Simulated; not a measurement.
# CsCl: one cell under several functionals, part 2 of 2

How much do pressure and electronic structure of CsCl hang on the functional? The cell is held and solved under LDA, PBEsol, r²SCAN. Some runs scale the volume too.

Several functionals; a database cell (COD). The steps go on from the part before.

## 10. r²SCAN, LAPW, volume × 1.04

Contents of input.yaml:

```yaml
crystal:
  lattice:
    - [4.1772562219, 0.0, 0.0]
    - [0.0, 4.1772562219, 0.0]
    - [0.0, 0.0, 4.1772562219]
  atoms:
    - { symbol: Cs, position: [0.0, 0.0, 0.0] }
    - { symbol: Cl, position: [0.5, 0.5, 0.5] }
kpoints:
  mp_grid: { grid: [6, 6, 6] }
scf:
  occupations: { method: fermi_dirac, width: 0.03 }
hamiltonian:
  xc: r2scan
  pseudopotentials: { kind: all_electron, lapw: { basis_error: 0.001 } }
output:
  forces: true
  stress: true
  eigenvalues: true
```

On the command line:

```sh
$ dft run input.yaml --threads 1 --pin off --max-ram 2048MiB --backend cpu --events-out ev --progress --plain --runs-dir out
```

Log (excerpt; [...] marks lines left out):

```text
LAPW: plane waves up to 5.364 Å⁻¹, error target 1.0e-3 eV per atom; small_component_spin mean_spin; Cl in spheres of 1.788 Å, 7 of its electrons in bands, Dirac shells []; Cs in spheres of 1.830 Å, 27 of its electrons in bands, Dirac shells []
[...]
Pseudopotentials: kind: all_electron
Pseudopotential: Cs, LAPW, valence charge 27, Koelling and Harmon's equation, gaussian nucleus
Pseudopotential: Cl, LAPW, valence charge 7, Koelling and Harmon's equation, gaussian nucleus
Functional definition: r2SCAN
[...]
Crystal: 2 atoms, lattice volume = 72.891 Å³
Basis set: ecut = 109.6268323129427 eV, 179 PW (Γ), exchange–correlation at level 3
Bands: 21, of which v1, the nominal top of the filled ones, is band 17 counted from 1 (16 counted from 0)
Symmetry: 48 space group operations
Space group: Pm-3m (ITA 221), of the structure as read, at distance tolerance 4.2e-5 Å
k-points: 20 of 216
[...]
the basis was enlarged: its passes take 2.9 MiB over the memory plan, 1 of 1 planned eigensolver slots
[...]
SCF iter   8: F=-224480.049467 eV  HF=-224480.049467 eV  |F-HF|=1.25e-9  |Δ(HF+E_count)|=   2.81e-7  Δρ=2.17e-6  dr2=6.72e-9  dr2_τ=9.15e-9  ethr=8.80e-10  ⟨swp⟩=2.8  Hψ=1408  notcnv=0
[...]
SCF converged after 8 iterations
Free energy (F): -224480.049467 eV
[...]
E sigma→0 (E₀):  -224480.049467 eV
Fermi energy:    7.189454 eV
[...]
--- Forces (eV/Å), atoms counted from 1 ---
  atom   1  Cs     0.00000000     0.00000000     0.00000000
  atom   2  Cl     0.00000000    -0.00000000    -0.00000000
[...]
--- Stress (GPa, compression-positive) ---
       -0.453875       0.000000       0.000000
        0.000000      -0.453875       0.000000
        0.000000       0.000000      -0.453875
  P = ⅓ Tr σ = -0.4539 GPa (-4.539 kbar)
--- Band table (eV; the first three rows and the last of 20) ---
[... band rows left out ...]
[...]
```

Run time: 6.4 s. Hardware: 1 thread of Arm Neoverse V1, shared host; peak memory 0.31 GiB.

In short: pressure -0.45 GPa; gap on the k mesh 5.88 eV.

## 11. r²SCAN, PAW, volume × 1.04

Edit input.yaml of step 10 so:

```diff
@@ -14,3 +14,3 @@
   xc: r2scan
-  pseudopotentials: { kind: all_electron, lapw: { basis_error: 0.001 } }
+  pseudopotentials: { kind: paw }
 output:
@@ -19 +19,2 @@
   eigenvalues: true
+  efg: { contact_densities: true }
```

On the command line:

```sh
$ dft run input.yaml --threads 1 --pin off --max-ram 2048MiB --backend cpu --events-out ev --progress --plain --runs-dir out
```

Log (excerpt; [...] marks lines left out):

```text
Cs: output.efg is read without spin–orbit coupling, which moves field gradients at and beside such atoms by some per cent and up to a factor of two; PAW files take it under magnetization.noncollinear and magnetization.spin_orbit
[...]
[... 4 set-up lines as earlier in the session ...]
[...]
Crystal: 2 atoms, lattice volume = 72.891 Å³
Basis set: ecut = 500 eV, 1863 PW (Γ), exchange–correlation on 128×128×128 points (64 copies of the dense FFT grid, shifted against one another)
Bands: 12, of which v1, the nominal top of the filled ones, is band 8 counted from 1 (7 counted from 0)
[... 2 set-up lines as earlier in the session ...]
k-points: 20 of 216
[...]
Fermi energy:    5.280172 eV
[...]
--- Forces (eV/Å), atoms counted from 1 ---
  atom   1  Cs    -0.00000000    -0.00000000    -0.00000000
  atom   2  Cl     0.00000000    -0.00000000     0.00000000
[...]
--- Stress (GPa, compression-positive) ---
       -0.453877      -0.000000       0.000000
       -0.000000      -0.453877      -0.000000
        0.000000      -0.000000      -0.453877
  P = ⅓ Tr σ = -0.4539 GPa (-4.539 kbar)
--- PAW observables at the nuclei: V_zz in 10²¹ V/m², potentials from the cell's mean, atoms counted from 1 ---
  atom   1  Cs V_zz =    -0.000000   η = 0.0000   by run symmetry: forbidden
            electrostatic potential = -9372.358312 V   contact ρ = 1899490.332532 e/Å³
  atom   2  Cl V_zz =    -0.000000   η = 0.0000   by run symmetry: forbidden
            electrostatic potential = -1775.555656 V   contact ρ = 24059.794705 e/Å³
--- Band table (eV; the first three rows and the last of 20) ---
  k-point 0: bands = ["-17.6072", "-10.3561", "-3.7584", "-3.7584", "-3.7584", "2.3117", "2.3117", "2.3117", "8.1909", "8.2449", "8.2449", "12.9231"]
[...]
```

Run time: 6 s. Hardware: 1 thread of Arm Neoverse V1, shared host; peak memory 0.48 GiB.

This run gives: pressure -0.45 GPa; gap on the k mesh 5.88 eV.

## 12. Comparison

```
                        run  pressure (GPa)  gap on the k mesh (eV)  SCF cycles, by the record's count
                  LDA, LAPW           -2.09                    4.85                                  8
                   LDA, PAW           -2.10                    4.85                                  6
               PBEsol, LAPW           -0.66                    5.06                                  8
                PBEsol, PAW           -0.67                    5.06                                  6
PBEsol, LAPW, volume × 0.96            0.02                    5.23                                  8
 PBEsol, PAW, volume × 0.96            0.01                    5.23                                  6
               r²SCAN, LAPW            0.24                    5.90                                  8
                r²SCAN, PAW            0.24                    5.90                                  6
r²SCAN, LAPW, volume × 1.04           -0.45                    5.88                                  8
 r²SCAN, PAW, volume × 1.04           -0.45                    5.88                                  6
```

Highest filled and lowest empty level at the labelled points (eV from each run's valence-band top):

```
point  LDA top  LDA bottom  PBEsol top  PBEsol bottom  r²SCAN top  r²SCAN bottom
    Γ     0.00        4.85        0.00           5.06        0.00           5.90
    X    -0.25        6.20       -0.24           6.33       -0.23           6.96
    M    -0.06        5.65       -0.06           5.82       -0.07           6.57
    Γ     0.00        4.85        0.00           5.06        0.00           5.90
    R    -1.15        8.34       -1.12           8.42       -1.10           9.20
    X    -0.25        6.20       -0.24           6.33       -0.23           6.96
    R    -1.15        8.34       -1.12           8.42       -1.10           9.20
    M    -0.06        5.65       -0.06           5.82       -0.07           6.57
```

## 13. What came out

What follows sums up all 2 parts.

| quantity | value |
| --- | --- |
| pressure, LDA (LAPW) | -2.09 GPa |
| pressure, PBEsol (LAPW) | -0.66 GPa |
| pressure, r²SCAN (LAPW) | 0.24 GPa |
| pressure, PBEsol, LAPW, volume × 0.96 | 0.02 GPa |
| pressure, r²SCAN, LAPW, volume × 1.04 | -0.45 GPa |
| gap, LDA | 4.85 eV |
| gap, PBEsol | 5.06 eV |
| gap, r²SCAN | 5.90 eV |

At the same cell the pressure rises in the order LDA (-2.1 GPa) < PBEsol (-0.7 GPa) < r²SCAN (0.2 GPa) (LAPW): the lower it is, the smaller the cell that the functional wants. Gaps: LDA 4.85, PBEsol 5.06, r²SCAN 5.90 eV. These are Kohn-Sham gaps without spin-orbit coupling, though the cell holds Cs, where it can shift gaps by tenths of an eV. A straight line through the two PBEsol volumes puts zero pressure near 33.67 Å³/atom. A straight line through the two r²SCAN volumes puts zero pressure near 35.53 Å³/atom. Over the pairs set side by side here (LDA, PBEsol, PBEsol, r²SCAN, r²SCAN), PAW stays within 0.01 GPa of LAPW. Spin-orbit coupling is left out, though the cell holds Cs; in elements this heavy it can shift bands and gaps by tenths of an eV.
